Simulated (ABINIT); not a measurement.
Crystal: CaH2O2 (Portlandite).

```
CELL_PARAMETERS angstrom
3.58900 0.00000 0.00000
-1.79450 3.10817 0.00000
0.00000 0.00000 4.91100
ATOMIC_POSITIONS crystal
Ca 0.00000 0.00000 0.00000
O 0.66667 0.33333 0.23410
O 0.33333 0.66667 0.76590
H 0.66667 0.33333 0.42850
H 0.33333 0.66667 0.57150
```

Base run:

```yaml
Program: ABINIT 10.8.3 (patched build)
Functional: LDA
Potentials_or_basis: JTH PAW LDA v2.0
Cutoff: 680 eV
k_mesh: 9 × 9 × 6
Occupations: fermi-dirac, width 0.05 eV
Spin: no spin polarisation
```

Its results: band gap on the k mesh 3.95 eV, direct; pressure -2.8 GPa; largest force 1.392 eV/Å.

The run is repeated on the same cell with these changes: functional from LDA to PBEsol; potentials or basis from JTH PAW LDA v2.0 to PseudoDojo NC SR PBEsol v0.4.1 standard; cutoff from 680 eV to 1143 eV. What comes out?

Band gap on the k mesh 4.10 eV, direct; pressure -0.3 GPa; largest force 0.910 eV/Å.

Caveats: the atomic spheres overlap (some runs); forces of over 1 eV/Å show positions far from the minimum, so gaps and moduli don't describe the material at rest (some runs).

Wall time of the runs with 5 atoms in the input: LDA band structure, 20 s; PBEsol band structure, 52 s. They ran on 4 MPI ranks of Intel Xeon 6975P-C (Granite Rapids). Launch command: `mpirun --bind-to none -np 4 abinit run.abi > log 2>&1`. This isn't a like-for-like benchmark. The hosts were shared, so the times are rough.
